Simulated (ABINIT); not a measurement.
TiW:

```
CELL_PARAMETERS angstrom
1.59373 -2.25463 0.00000
1.59373 2.25463 0.00000
0.00000 0.00000 4.46812
ATOMIC_POSITIONS crystal
W 0.50000 0.50000 0.50000
Ti 0.00000 0.00000 0.00000
```

The cell comes from a database or a generator and needn't be the stable form of this composition.

| Item | Value |
| --- | --- |
| Program | ABINIT 10.8.3 (patched build) |
| Task | relaxation of cell and atoms |
| Functional | LDA |
| Potentials or basis | PseudoDojo NC SR LDA v0.4.1 standard |
| Cutoff | 1143 eV |
| k mesh | 8 × 8 × 4 |
| Occupations | fermi-dirac, width 0.05 eV |
| Spin | no spin polarisation |

At the start: pressure -11.0 GPa; volume 16.06 Å³/atom.

How do energy, volume and symmetry change on relaxing?

Over 9 steps the energy falls by 35.2 meV/atom and the volume is 15.17 Å³/atom (-5.5 %); space group Cmmm (No. 65, to 0.05 Å).

The path:
```tsv
step	energy change (eV)	largest force (eV/Å)	pressure (GPa)	volume (Å³)
1	0.0000	0.0000	-10.98	32.11
2	-0.0541	0.0000	-4.60	31.04
3	-0.0663	0.0000	0.56	30.29
4	-0.0675	0.0000	0.43	30.31
5	-0.0701	0.0000	0.01	30.34
6	-0.0703	0.0000	-0.03	30.35
7	-0.0703	0.0000	-0.02	30.35
8	-0.0704	0.0000	0.00	30.34
9	-0.0704	0.0000	0.00	30.34
```

Final structure:
```xyz
2
Lattice="1.5458 -2.2549 0.0000 1.5458 2.2549 0.0000 0.0000 0.0000 4.3520" Properties=species:S:1:pos:R:3 pbc="T T T"
W     1.5458    0.0000    2.1760
Ti    0.0000    0.0000    0.0000
```

Cost: the LDA cell relaxation behind this (2 atoms in its input) took 6.5 min on 4 MPI ranks of Arm Neoverse V1. The command was `mpirun --bind-to none -np 4 abinit run.abi > log 2>&1`. The host was shared with other jobs.
